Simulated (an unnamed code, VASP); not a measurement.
# InAs: VASP beside the unnamed code, part 4 of 5

Aim: how closely do two programs agree when they are given the same cell, functional and k mesh? The structure shown is the end of the unnamed-code relaxation below.

VASP 6.6.1 and the unnamed code.

So far. Step 3 (VASP: single point, PBEsol, pair 1): The run ends at a pressure of -2.02 GPa, with forces up to 5.0e-4 eV/Å.

## Step 6: VASP: single point, PBEsol, pair 2

Level of this step: PBEsol; plane waves and PAW (As, In_d) (VASP).

The same cell, functional, mesh and smearing now go to VASP, with its own data sets.

INCAR reads:

```
SYSTEM = InAs
PREC = Accurate
ENCUT = 500
EDIFF = 1E-06
NELM = 120
ISMEAR = 0
SIGMA = 0.015
LREAL = .FALSE.
ALGO = Normal
GGA = PS
NBANDS = 15
LORBIT = 11
LWAVE = .FALSE.
LCHARG = .FALSE.
ISIF = 2
ISYM = 2
LASPH = .TRUE.
GGA_COMPAT = .FALSE.
EFERMI = MIDGAP
KPAR = 2
```

POSCAR reads:

```
InAs
1.0
    0.0000000000      2.9827924405      3.1108118084
    2.9827924405      0.0000000000      3.1108118084
    2.9827924405      2.9827924405      0.0000000000
As In
1 1
Direct
    0.7499821807      0.7499821807      0.7500012167
    0.9999821807      0.9999821807      0.0000012167
```

KPOINTS reads:

```
Points of the shifted mesh
1728
Reciprocal
 0.0416666667  0.0416666667  0.0416666667 1
 0.0416666667  0.0416666667  0.1250000000 1
 0.0416666667  0.0416666667  0.2083333333 1
 0.0416666667  0.0416666667  0.2916666667 1
 0.0416666667  0.0416666667  0.3750000000 1
 0.0416666667  0.0416666667  0.4583333333 1
 0.0416666667  0.0416666667  0.5416666667 1
 0.0416666667  0.0416666667  0.6250000000 1
 0.0416666667  0.0416666667  0.7083333333 1
 0.0416666667  0.0416666667  0.7916666667 1
 0.0416666667  0.0416666667  0.8750000000 1
 0.0416666667  0.0416666667  0.9583333333 1
 0.0416666667  0.1250000000  0.0416666667 1
 0.0416666667  0.1250000000  0.1250000000 1
 0.0416666667  0.1250000000  0.2083333333 1
 0.0416666667  0.1250000000  0.2916666667 1
 0.0416666667  0.1250000000  0.3750000000 1
 0.0416666667  0.1250000000  0.4583333333 1
 0.0416666667  0.1250000000  0.5416666667 1
 0.0416666667  0.1250000000  0.6250000000 1
 0.0416666667  0.1250000000  0.7083333333 1
 0.0416666667  0.1250000000  0.7916666667 1
 0.0416666667  0.1250000000  0.8750000000 1
 0.0416666667  0.1250000000  0.9583333333 1
 0.0416666667  0.2083333333  0.0416666667 1
 0.0416666667  0.2083333333  0.1250000000 1
 0.0416666667  0.2083333333  0.2083333333 1
 0.0416666667  0.2083333333  0.2916666667 1
 0.0416666667  0.2083333333  0.3750000000 1
 0.0416666667  0.2083333333  0.4583333333 1
 0.0416666667  0.2083333333  0.5416666667 1
 0.0416666667  0.2083333333  0.6250000000 1
 0.0416666667  0.2083333333  0.7083333333 1
 0.0416666667  0.2083333333  0.7916666667 1
 0.0416666667  0.2083333333  0.8750000000 1
 0.0416666667  0.2083333333  0.9583333333 1
 0.0416666667  0.2916666667  0.0416666667 1
 0.0416666667  0.2916666667  0.1250000000 1
 0.0416666667  0.2916666667  0.2083333333 1
 0.0416666667  0.2916666667  0.2916666667 1
 0.0416666667  0.2916666667  0.3750000000 1
 0.0416666667  0.2916666667  0.4583333333 1
 0.0416666667  0.2916666667  0.5416666667 1
 0.0416666667  0.2916666667  0.6250000000 1
 0.0416666667  0.2916666667  0.7083333333 1
 0.0416666667  0.2916666667  0.7916666667 1
 0.0416666667  0.2916666667  0.8750000000 1
 0.0416666667  0.2916666667  0.9583333333 1
 0.0416666667  0.3750000000  0.0416666667 1
 0.0416666667  0.3750000000  0.1250000000 1
 0.0416666667  0.3750000000  0.2083333333 1
 0.0416666667  0.3750000000  0.2916666667 1
 0.0416666667  0.3750000000  0.3750000000 1
 0.0416666667  0.3750000000  0.4583333333 1
 0.0416666667  0.3750000000  0.5416666667 1
 0.0416666667  0.3750000000  0.6250000000 1
 0.0416666667  0.3750000000  0.7083333333 1
 0.0416666667  0.3750000000  0.7916666667 1
 0.0416666667  0.3750000000  0.8750000000 1
 0.0416666667  0.3750000000  0.9583333333 1
 0.0416666667  0.4583333333  0.0416666667 1
 0.0416666667  0.4583333333  0.1250000000 1
 0.0416666667  0.4583333333  0.2083333333 1
 0.0416666667  0.4583333333  0.2916666667 1
 0.0416666667  0.4583333333  0.3750000000 1
 0.0416666667  0.4583333333  0.4583333333 1
 0.0416666667  0.4583333333  0.5416666667 1
 0.0416666667  0.4583333333  0.6250000000 1
 0.0416666667  0.4583333333  0.7083333333 1
 0.0416666667  0.4583333333  0.7916666667 1
 0.0416666667  0.4583333333  0.8750000000 1
 0.0416666667  0.4583333333  0.9583333333 1
 0.0416666667  0.5416666667  0.0416666667 1
 0.0416666667  0.5416666667  0.1250000000 1
 0.0416666667  0.5416666667  0.2083333333 1
 0.0416666667  0.5416666667  0.2916666667 1
 0.0416666667  0.5416666667  0.3750000000 1
 0.0416666667  0.5416666667  0.4583333333 1
 0.0416666667  0.5416666667  0.5416666667 1
 0.0416666667  0.5416666667  0.6250000000 1
 0.0416666667  0.5416666667  0.7083333333 1
 0.0416666667  0.5416666667  0.7916666667 1
 0.0416666667  0.5416666667  0.8750000000 1
 0.0416666667  0.5416666667  0.9583333333 1
 0.0416666667  0.6250000000  0.0416666667 1
 0.0416666667  0.6250000000  0.1250000000 1
 0.0416666667  0.6250000000  0.2083333333 1
 0.0416666667  0.6250000000  0.2916666667 1
 0.0416666667  0.6250000000  0.3750000000 1
 0.0416666667  0.6250000000  0.4583333333 1
 0.0416666667  0.6250000000  0.5416666667 1
 0.0416666667  0.6250000000  0.6250000000 1
 0.0416666667  0.6250000000  0.7083333333 1
 0.0416666667  0.6250000000  0.7916666667 1
 0.0416666667  0.6250000000  0.8750000000 1
 0.0416666667  0.6250000000  0.9583333333 1
 0.0416666667  0.7083333333  0.0416666667 1
 0.0416666667  0.7083333333  0.1250000000 1
 0.0416666667  0.7083333333  0.2083333333 1
 0.0416666667  0.7083333333  0.2916666667 1
 0.0416666667  0.7083333333  0.3750000000 1
 0.0416666667  0.7083333333  0.4583333333 1
 0.0416666667  0.7083333333  0.5416666667 1
 0.0416666667  0.7083333333  0.6250000000 1
 0.0416666667  0.7083333333  0.7083333333 1
 0.0416666667  0.7083333333  0.7916666667 1
 0.0416666667  0.7083333333  0.8750000000 1
 0.0416666667  0.7083333333  0.9583333333 1
 0.0416666667  0.7916666667  0.0416666667 1
 0.0416666667  0.7916666667  0.1250000000 1
 0.0416666667  0.7916666667  0.2083333333 1
 0.0416666667  0.7916666667  0.2916666667 1
[... 1390 lines left out ...]
 0.8750000000  0.4583333333  0.1250000000 1
 0.8750000000  0.4583333333  0.2083333333 1
 0.8750000000  0.4583333333  0.2916666667 1
 0.8750000000  0.4583333333  0.3750000000 1
 0.8750000000  0.4583333333  0.4583333333 1
 0.8750000000  0.4583333333  0.5416666667 1
 0.8750000000  0.4583333333  0.6250000000 1
 0.8750000000  0.4583333333  0.7083333333 1
 0.8750000000  0.4583333333  0.7916666667 1
 0.8750000000  0.4583333333  0.8750000000 1
 0.8750000000  0.4583333333  0.9583333333 1
 0.8750000000  0.5416666667  0.0416666667 1
 0.8750000000  0.5416666667  0.1250000000 1
 0.8750000000  0.5416666667  0.2083333333 1
 0.8750000000  0.5416666667  0.2916666667 1
 0.8750000000  0.5416666667  0.3750000000 1
 0.8750000000  0.5416666667  0.4583333333 1
 0.8750000000  0.5416666667  0.5416666667 1
 0.8750000000  0.5416666667  0.6250000000 1
 0.8750000000  0.5416666667  0.7083333333 1
 0.8750000000  0.5416666667  0.7916666667 1
 0.8750000000  0.5416666667  0.8750000000 1
 0.8750000000  0.5416666667  0.9583333333 1
 0.8750000000  0.6250000000  0.0416666667 1
 0.8750000000  0.6250000000  0.1250000000 1
 0.8750000000  0.6250000000  0.2083333333 1
 0.8750000000  0.6250000000  0.2916666667 1
 0.8750000000  0.6250000000  0.3750000000 1
 0.8750000000  0.6250000000  0.4583333333 1
 0.8750000000  0.6250000000  0.5416666667 1
 0.8750000000  0.6250000000  0.6250000000 1
 0.8750000000  0.6250000000  0.7083333333 1
 0.8750000000  0.6250000000  0.7916666667 1
 0.8750000000  0.6250000000  0.8750000000 1
 0.8750000000  0.6250000000  0.9583333333 1
 0.8750000000  0.7083333333  0.0416666667 1
 0.8750000000  0.7083333333  0.1250000000 1
 0.8750000000  0.7083333333  0.2083333333 1
 0.8750000000  0.7083333333  0.2916666667 1
 0.8750000000  0.7083333333  0.3750000000 1
 0.8750000000  0.7083333333  0.4583333333 1
 0.8750000000  0.7083333333  0.5416666667 1
 0.8750000000  0.7083333333  0.6250000000 1
 0.8750000000  0.7083333333  0.7083333333 1
 0.8750000000  0.7083333333  0.7916666667 1
 0.8750000000  0.7083333333  0.8750000000 1
 0.8750000000  0.7083333333  0.9583333333 1
 0.8750000000  0.7916666667  0.0416666667 1
 0.8750000000  0.7916666667  0.1250000000 1
 0.8750000000  0.7916666667  0.2083333333 1
 0.8750000000  0.7916666667  0.2916666667 1
 0.8750000000  0.7916666667  0.3750000000 1
 0.8750000000  0.7916666667  0.4583333333 1
 0.8750000000  0.7916666667  0.5416666667 1
 0.8750000000  0.7916666667  0.6250000000 1
 0.8750000000  0.7916666667  0.7083333333 1
 0.8750000000  0.7916666667  0.7916666667 1
 0.8750000000  0.7916666667  0.8750000000 1
 0.8750000000  0.7916666667  0.9583333333 1
 0.8750000000  0.8750000000  0.0416666667 1
 0.8750000000  0.8750000000  0.1250000000 1
 0.8750000000  0.8750000000  0.2083333333 1
 0.8750000000  0.8750000000  0.2916666667 1
 0.8750000000  0.8750000000  0.3750000000 1
 0.8750000000  0.8750000000  0.4583333333 1
 0.8750000000  0.8750000000  0.5416666667 1
 0.8750000000  0.8750000000  0.6250000000 1
 0.8750000000  0.8750000000  0.7083333333 1
 0.8750000000  0.8750000000  0.7916666667 1
 0.8750000000  0.8750000000  0.8750000000 1
 0.8750000000  0.8750000000  0.9583333333 1
 0.8750000000  0.9583333333  0.0416666667 1
 0.8750000000  0.9583333333  0.1250000000 1
 0.8750000000  0.9583333333  0.2083333333 1
 0.8750000000  0.9583333333  0.2916666667 1
 0.8750000000  0.9583333333  0.3750000000 1
 0.8750000000  0.9583333333  0.4583333333 1
 0.8750000000  0.9583333333  0.5416666667 1
 0.8750000000  0.9583333333  0.6250000000 1
 0.8750000000  0.9583333333  0.7083333333 1
 0.8750000000  0.9583333333  0.7916666667 1
 0.8750000000  0.9583333333  0.8750000000 1
 0.8750000000  0.9583333333  0.9583333333 1
 0.9583333333  0.0416666667  0.0416666667 1
 0.9583333333  0.0416666667  0.1250000000 1
 0.9583333333  0.0416666667  0.2083333333 1
 0.9583333333  0.0416666667  0.2916666667 1
 0.9583333333  0.0416666667  0.3750000000 1
 0.9583333333  0.0416666667  0.4583333333 1
 0.9583333333  0.0416666667  0.5416666667 1
 0.9583333333  0.0416666667  0.6250000000 1
 0.9583333333  0.0416666667  0.7083333333 1
 0.9583333333  0.0416666667  0.7916666667 1
 0.9583333333  0.0416666667  0.8750000000 1
 0.9583333333  0.0416666667  0.9583333333 1
 0.9583333333  0.1250000000  0.0416666667 1
 0.9583333333  0.1250000000  0.1250000000 1
 0.9583333333  0.1250000000  0.2083333333 1
 0.9583333333  0.1250000000  0.2916666667 1
 0.9583333333  0.1250000000  0.3750000000 1
 0.9583333333  0.1250000000  0.4583333333 1
 0.9583333333  0.1250000000  0.5416666667 1
 0.9583333333  0.1250000000  0.6250000000 1
 0.9583333333  0.1250000000  0.7083333333 1
 0.9583333333  0.1250000000  0.7916666667 1
 0.9583333333  0.1250000000  0.8750000000 1
 0.9583333333  0.1250000000  0.9583333333 1
 0.9583333333  0.2083333333  0.0416666667 1
 0.9583333333  0.2083333333  0.1250000000 1
 0.9583333333  0.2083333333  0.2083333333 1
 0.9583333333  0.2083333333  0.2916666667 1
 0.9583333333  0.2083333333  0.3750000000 1
 0.9583333333  0.2083333333  0.4583333333 1
 0.9583333333  0.2083333333  0.5416666667 1
 0.9583333333  0.2083333333  0.6250000000 1
 0.9583333333  0.2083333333  0.7083333333 1
 0.9583333333  0.2083333333  0.7916666667 1
 0.9583333333  0.2083333333  0.8750000000 1
 0.9583333333  0.2083333333  0.9583333333 1
 0.9583333333  0.2916666667  0.0416666667 1
 0.9583333333  0.2916666667  0.1250000000 1
 0.9583333333  0.2916666667  0.2083333333 1
 0.9583333333  0.2916666667  0.2916666667 1
 0.9583333333  0.2916666667  0.3750000000 1
 0.9583333333  0.2916666667  0.4583333333 1
 0.9583333333  0.2916666667  0.5416666667 1
 0.9583333333  0.2916666667  0.6250000000 1
 0.9583333333  0.2916666667  0.7083333333 1
 0.9583333333  0.2916666667  0.7916666667 1
 0.9583333333  0.2916666667  0.8750000000 1
 0.9583333333  0.2916666667  0.9583333333 1
 0.9583333333  0.3750000000  0.0416666667 1
 0.9583333333  0.3750000000  0.1250000000 1
 0.9583333333  0.3750000000  0.2083333333 1
 0.9583333333  0.3750000000  0.2916666667 1
 0.9583333333  0.3750000000  0.3750000000 1
 0.9583333333  0.3750000000  0.4583333333 1
 0.9583333333  0.3750000000  0.5416666667 1
 0.9583333333  0.3750000000  0.6250000000 1
 0.9583333333  0.3750000000  0.7083333333 1
 0.9583333333  0.3750000000  0.7916666667 1
 0.9583333333  0.3750000000  0.8750000000 1
 0.9583333333  0.3750000000  0.9583333333 1
 0.9583333333  0.4583333333  0.0416666667 1
 0.9583333333  0.4583333333  0.1250000000 1
 0.9583333333  0.4583333333  0.2083333333 1
 0.9583333333  0.4583333333  0.2916666667 1
 0.9583333333  0.4583333333  0.3750000000 1
 0.9583333333  0.4583333333  0.4583333333 1
 0.9583333333  0.4583333333  0.5416666667 1
 0.9583333333  0.4583333333  0.6250000000 1
 0.9583333333  0.4583333333  0.7083333333 1
 0.9583333333  0.4583333333  0.7916666667 1
 0.9583333333  0.4583333333  0.8750000000 1
 0.9583333333  0.4583333333  0.9583333333 1
 0.9583333333  0.5416666667  0.0416666667 1
 0.9583333333  0.5416666667  0.1250000000 1
 0.9583333333  0.5416666667  0.2083333333 1
 0.9583333333  0.5416666667  0.2916666667 1
 0.9583333333  0.5416666667  0.3750000000 1
 0.9583333333  0.5416666667  0.4583333333 1
 0.9583333333  0.5416666667  0.5416666667 1
 0.9583333333  0.5416666667  0.6250000000 1
 0.9583333333  0.5416666667  0.7083333333 1
 0.9583333333  0.5416666667  0.7916666667 1
 0.9583333333  0.5416666667  0.8750000000 1
 0.9583333333  0.5416666667  0.9583333333 1
 0.9583333333  0.6250000000  0.0416666667 1
 0.9583333333  0.6250000000  0.1250000000 1
 0.9583333333  0.6250000000  0.2083333333 1
 0.9583333333  0.6250000000  0.2916666667 1
 0.9583333333  0.6250000000  0.3750000000 1
 0.9583333333  0.6250000000  0.4583333333 1
 0.9583333333  0.6250000000  0.5416666667 1
 0.9583333333  0.6250000000  0.6250000000 1
 0.9583333333  0.6250000000  0.7083333333 1
 0.9583333333  0.6250000000  0.7916666667 1
 0.9583333333  0.6250000000  0.8750000000 1
 0.9583333333  0.6250000000  0.9583333333 1
 0.9583333333  0.7083333333  0.0416666667 1
 0.9583333333  0.7083333333  0.1250000000 1
 0.9583333333  0.7083333333  0.2083333333 1
 0.9583333333  0.7083333333  0.2916666667 1
 0.9583333333  0.7083333333  0.3750000000 1
 0.9583333333  0.7083333333  0.4583333333 1
 0.9583333333  0.7083333333  0.5416666667 1
 0.9583333333  0.7083333333  0.6250000000 1
 0.9583333333  0.7083333333  0.7083333333 1
 0.9583333333  0.7083333333  0.7916666667 1
 0.9583333333  0.7083333333  0.8750000000 1
 0.9583333333  0.7083333333  0.9583333333 1
 0.9583333333  0.7916666667  0.0416666667 1
 0.9583333333  0.7916666667  0.1250000000 1
 0.9583333333  0.7916666667  0.2083333333 1
 0.9583333333  0.7916666667  0.2916666667 1
 0.9583333333  0.7916666667  0.3750000000 1
 0.9583333333  0.7916666667  0.4583333333 1
 0.9583333333  0.7916666667  0.5416666667 1
 0.9583333333  0.7916666667  0.6250000000 1
 0.9583333333  0.7916666667  0.7083333333 1
 0.9583333333  0.7916666667  0.7916666667 1
 0.9583333333  0.7916666667  0.8750000000 1
 0.9583333333  0.7916666667  0.9583333333 1
 0.9583333333  0.8750000000  0.0416666667 1
 0.9583333333  0.8750000000  0.1250000000 1
 0.9583333333  0.8750000000  0.2083333333 1
 0.9583333333  0.8750000000  0.2916666667 1
 0.9583333333  0.8750000000  0.3750000000 1
 0.9583333333  0.8750000000  0.4583333333 1
 0.9583333333  0.8750000000  0.5416666667 1
 0.9583333333  0.8750000000  0.6250000000 1
 0.9583333333  0.8750000000  0.7083333333 1
 0.9583333333  0.8750000000  0.7916666667 1
 0.9583333333  0.8750000000  0.8750000000 1
 0.9583333333  0.8750000000  0.9583333333 1
 0.9583333333  0.9583333333  0.0416666667 1
 0.9583333333  0.9583333333  0.1250000000 1
 0.9583333333  0.9583333333  0.2083333333 1
 0.9583333333  0.9583333333  0.2916666667 1
 0.9583333333  0.9583333333  0.3750000000 1
 0.9583333333  0.9583333333  0.4583333333 1
 0.9583333333  0.9583333333  0.5416666667 1
 0.9583333333  0.9583333333  0.6250000000 1
 0.9583333333  0.9583333333  0.7083333333 1
 0.9583333333  0.9583333333  0.7916666667 1
 0.9583333333  0.9583333333  0.8750000000 1
 0.9583333333  0.9583333333  0.9583333333 1
```

PAW data sets: As and In_d (PBE family, release 64).

Launch:

```
$ mpirun -np 2 vasp_std
```

Numbers of over 12 decimals in the logs are rounded to 6 here.

The log of the run:

```text
[banner, memory and clock lines left out]
running    2 mpi-ranks, on    1 nodes
[...]
[... a notice as in an earlier step ...]

 LDA part: xc-table for (Slater+PW92), standard interpolation
 POSCAR, INCAR and KPOINTS ok, starting setup
[...]
entering main loop
       N       E                     dE             d eps       ncg     rms          rms(c)
DAV:   1     0.111143597391E+03    0.11114E+03   -0.81991E+03 52088   0.126E+03
DAV:   2    -0.115897448817E+01   -0.11230E+03   -0.10800E+03 56138   0.299E+02
DAV:   3    -0.858147773197E+01   -0.74225E+01   -0.73777E+01 66701   0.783E+01
DAV:   4    -0.876900482119E+01   -0.18753E+00   -0.18747E+00 63699   0.139E+01
[...]
DAV:  10    -0.847939611031E+01   -0.67654E-04   -0.13160E-04 81688   0.173E-01    0.683E-02
DAV:  11    -0.847941468164E+01   -0.18571E-04   -0.56236E-05 61738   0.112E-01    0.518E-02
DAV:  12    -0.847941443244E+01    0.24920E-06   -0.63912E-06 58700   0.305E-02
   1 F= -.84794144E+01 E0= -.84794144E+01  d E =-.194924E-57
```

From OUTCAR (step 6):

```text
  Total        0.5692142      0.5692142      0.0282337      0.0000000     -0.0000000      0.0000000
  in kB       16.4754212     16.4754212      0.8172001      0.0000000     -0.0000000      0.0000000
  external PRESSURE =      11.2560142 kB  Pullay stress =       0.0000000 kB

 POSITION                                       TOTAL-FORCE (eV/Angst)
 -----------------------------------------------------------------------------------
      4.47414      4.47414      4.66611         0.000000      0.000000      0.000000
      2.98274      2.98274      6.22151         0.000000      0.000000     -0.000000
 -----------------------------------------------------------------------------------
    total drift:                                0.000000      0.000000     -0.000000

  FREE ENERGIE OF THE ION-ELECTRON SYSTEM (eV)
  ---------------------------------------------------
  free  energy   TOTEN  =        -8.4794144324 eV

  energy  without entropy=       -8.4794144324  energy(sigma->0) =       -8.47941443

[... 1 part as in an earlier step ...]

[... 2 further parts left out ...]
[key lines of the parts left out:]
E-fermi :   4.5734
```

The run ends at a pressure of 1.13 GPa.

## Step 7: Side by side

What differs besides the data sets and the points named for the pairs above, as far as they apply: the data sets hold 28 valence electrons in the unnamed code (on its PAW soft_1 files) and 18 in VASP. Total energies have different zeros and are not compared.

The two programs side by side:

```tsv
quantity	unnamed code	VASP	difference
pressure (GPa)	1.04	1.13	-0.08
gap on the k mesh (eV)	0.329	0.331	-0.002
```

A gap on the mesh is an upper bound, since the band edges may lie between its points.

## Step 8: unnamed code: relaxation, PBEsol

This run makes the geometry at which the two programs are then compared. The cell compared in this pair holds 57.33 Å³, against 55.35 Å³ for the pair before.

The structure compared here is the end of the unnamed-code relaxation.

input.yaml reads:

```yaml
crystal:
  lattice:
    - [0.0, 3.1045390708, 3.009289386]
    - [3.1045390708, 0.0, 3.009289386]
    - [3.1045390708, 3.1045390708, 0.0]
  atoms:
    - { symbol: As, position: [0.749989325, 0.749989325, 0.7499771766] }
    - { symbol: In, position: [1.0675e-05, 1.0675e-05, 2.28234e-05] }
  conventional_axes: [[-1, 1, 1], [1, -1, 1], [1, 1, -1]]
kpoints:
  mp_grid: { grid: [12, 12, 12], shift: [0.5, 0.5, 0.5] }
hamiltonian:
  xc: pbesol
  pseudopotentials: { kind: paw, paw: { folder: soft_1 }, xc_functional: pbe }
scf:
  occupations: { method: gaussian, width: 0.015 }
output:
  forces: true
  stress: true
  eigenvalues: true
relax:
  adjacent_minimum: "off"
  f_tol: 0.001
  max_steps: 60
  cell: { stress_tol: 0.01, fix: [a, b, angles] }
```

Launch:

```
$ dft run input.yaml --threads 4 --pin off --max-ram 10240MiB --backend cpu --events-out ev --progress --plain --runs-dir out
```

The log of the run:

```text
[...]
Crystal: 2 atoms, lattice volume = 58.008 Å³
Basis set: ecut = 420 eV, 1139 PW (Γ), exchange–correlation on 60×60×60 points (8 copies of the dense FFT grid, shifted against one another)
Bands: 18, of which v1, the nominal top of the filled ones, is band 14 counted from 1 (13 counted from 0)
Symmetry: 2 space group operations
[...]
k-points: 468 of 1728 (time reversal used)
[...]
k-point 467: bands = [... 10 lower, -3.1879, 1.4770, 5.5135, 6.1312, 8.3856, 11.4216, 11.9565, 13.9021]
--- Relaxed structure (3 steps of the walk, 3 accepted, 1 SCFs on fresh bases) ---
[...]
cell:  # Å, volume = 57.3316 Å³
    - [0, 3.1045390708, 2.974197]
    - [3.1045390708, 0, 2.974197]
    - [3.1045390708, 3.1045390708, 0]
  atoms:
    - { symbol: As, position: [0.749995, 0.749995, 0.749974] }
[...]
[key lines of the parts left out:]
SCF converged after 6 iterations
Free energy (F): -10338.887079 eV
Fermi energy:    7.232479 eV
P = ⅓ Tr σ = -0.9169 GPa (-9.169 kbar)
```

Run time: 81 s. Hardware: 4 threads of Arm Neoverse N1, shared host; peak memory 0.8 GiB.

(Continued in part 5 of 5.)

[Lines on the potential files, build, host, timing and source positions are cut from VASP's logs without a mark.]

[Logs are printed without paths, hosts, clocks, repeated set-up lines and the standing remarks that a program may print on its own settings, such as how far it seeks lower states.]

[Hosts, paths, dates, database ids (printed as entryN), source tags and the programs' standing remarks are cut or masked in the printed files.]

[VASP runs that did not converge can be left out without a line of their own.]
